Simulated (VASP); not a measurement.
Crystal: WO3.

```
W O
1.0
     5.30310    0.00000    0.00000
     0.00000    5.30310    0.00000
     0.00000    0.00000    3.93480
W O
2 6
Direct
  0.00000 0.50000 0.06640
  0.50000 0.00000 0.93360
  0.00000 0.50000 0.50600
  0.50000 0.00000 0.49400
  0.25000 0.25000 0.00000
  0.75000 0.25000 0.00000
  0.75000 0.75000 0.00000
  0.25000 0.75000 0.00000
```

- Program: VASP 6.6.1
- Task: single point
- Functional: PBE
- Potentials or basis: VASP PAW PBE potentials, release 64 (W_sv, O)
- Cutoff: 520 eV
- k mesh: 5 × 5 × 7
- Occupations: fermi-dirac, width 0.05 eV
- Spin: no spin polarisation

On this cell: pressure 9.6 GPa; largest force 1.549 eV/Å; band gap on the k mesh 0.62 eV, indirect (least direct gap 0.63 eV).

The same run follows on a disturbed copy (atoms moved at random, drawn with an rms of 0.05 Å):

```
W O
1.0
     5.30310    0.00000    0.00000
     0.00000    5.30310    0.00000
     0.00000    0.00000    3.93480
W O
2 6
Direct
  0.99367 0.50126 0.07724
  0.50222 0.01033 0.92600
  0.99832 0.50353 0.51922
  0.49334 0.99263 0.48717
  0.24611 0.24824 0.01155
  0.74669 0.26484 0.01071
  0.73756 0.75100 0.99484
  0.25591 0.75797 0.99361
```

Question: What changes?

Answer: The energy moves by +25.2 meV/atom; pressure 8.4 GPa; largest force 2.820 eV/Å; band gap on the k mesh 0.57 eV, indirect (least direct gap 0.58 eV).

Forces in eV/Å, atoms in the order of the input:
```
W    1.785  1.821 -1.204
W   -1.258 -1.550  1.271
O   -0.005  0.072  0.858
O    0.402  0.660 -1.326
O   -0.400  0.785 -0.065
O   -0.467 -0.753 -0.199
O    1.246 -0.122  0.295
O   -1.302 -0.912  0.369
```

Stress tensor (GPa, compression positive):
```
 6.94  0.62  0.89
 0.62  6.84  0.95
 0.89  0.95 11.45
```

Caveats: spin-orbit coupling is left out, which moves the levels of the heavy elements; an odd mesh through Γ misses points on the zone boundary, where band edges often lie; the cell was measured hot, at 1200 K; forces of over 1 eV/Å show positions far from the minimum, so gaps and moduli don't describe the material at rest (some runs).

Run times: of two timed runs behind this (PBE single point; inputs of 8 atoms), the shorter took 87 s of wall time and the longer 5.1 min, on one MPI rank of Intel Xeon Platinum 8259CL (Skylake/Cascade Lake). Launch command: `mpirun -np 1 vasp_std > vasp.out`. The hosts were shared, so the times are rough.
